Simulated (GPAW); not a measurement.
Runs of GPAW 26.7.0 on As. The structure is trigonal, space group R-3m (No. 166). Conventional cell: a = 3.762 Å, b = 3.762 Å, c = 10.542 Å, α = 90.00°, β = 90.00°, γ = 120.00°. As (site symmetry 3m) has 3 As at 2.51 Å as nearest neighbours. 

```tsv
task	level	potentials or basis	cell	k mesh	cutoff (eV)	maxiter	eigensolver	optimizer	fmax	max steps	mesh quality	gap on the mesh (eV)	pressure (GPa)	relaxed volume (Å³/atom)	largest force (eV/Å)
single point	PBE	GPAW PAW data sets (gpaw-data 1.2.1), pw	as given	9 × 9 × 9	600	150	-	-	-	-	not flagged	none	(a)	-	0.48
relaxation of cell and atoms	revTPSS+D3(BJ)	GPAW PAW data sets (gpaw-data 1.2.1), pw	relaxed	6 × 6 × 6	600	150	davidson	FIRE	0.02 eV/Å	60	not flagged	none	-0.1	(c)	0.01
relaxation of cell and atoms	PBE+D3(BJ)	GPAW PAW data sets (gpaw-data 1.2.1), pw	relaxed	6 × 6 × 6	600	150	-	LBFGS	0.02 eV/Å	60	not flagged	none	0.1	21.04	0.02
one-shot levels of the hybrid HSE06	LDA	the program's PAW data sets (release 1.2.1) made for this functional, pw	as given	4 × 4 × 4	500	150	-	-	-	-	coarse	0.05	-1.2	-	0.05
band structure	PBE	PAW data sets generated in the run's folder for this functional, pw	as given	6 × 6 × 6	600	150	-	-	-	-	not flagged	-	(b)	-	0.38
single point	LDA	the program's PAW data sets (release 1.2.1) made for this functional, pw	as given	7 × 7 × 7	450	120	-	-	-	-	not flagged	none	-1.2	-	0.28
```

Alike in all rows: no spin polarisation; smearing fermi-dirac 0.05 eV.

Estimate the missing entries.

(a) 3.9; (b) 3.8; (c) 19.94.

Caveats: some runs use coarse meshes; the real-space grid changes only in steps as the cell moves (some runs); pairwise dispersion overbinds metals, which lowers pressure and volume (some runs); the cutoff is short for stress and forces, so pressures can be off by a GPa or more (some runs); the PAW data sets were made with another functional, which shifts forces and pressure a little (some runs); energy and the plain gap are those of the semilocal run (some runs); the hybrids' values are one shot on its orbitals and mesh (some runs).

A k mesh can miss the band edges, and the runs leave out spin-orbit coupling on As.

A gap of «none» marks a metal or a gap under the smearing width.

Not every run made on this cell is shown here.

Run times: 6 timed runs behind this (inputs of 2 atoms) took 11 s to 26 min of wall time each (median 52 s), on one thread of various Arm Neoverse and Intel Xeon processors. Among them: LDA single point, 11 s; PBE single point, 20 s; PBE band structure, 30 s; PBE+D3(BJ) cell relaxation, 73 s; revTPSS+D3(BJ) cell relaxation, 26 min. The times give a sense of scale, and aren't a controlled comparison. The hosts were shared with other jobs.
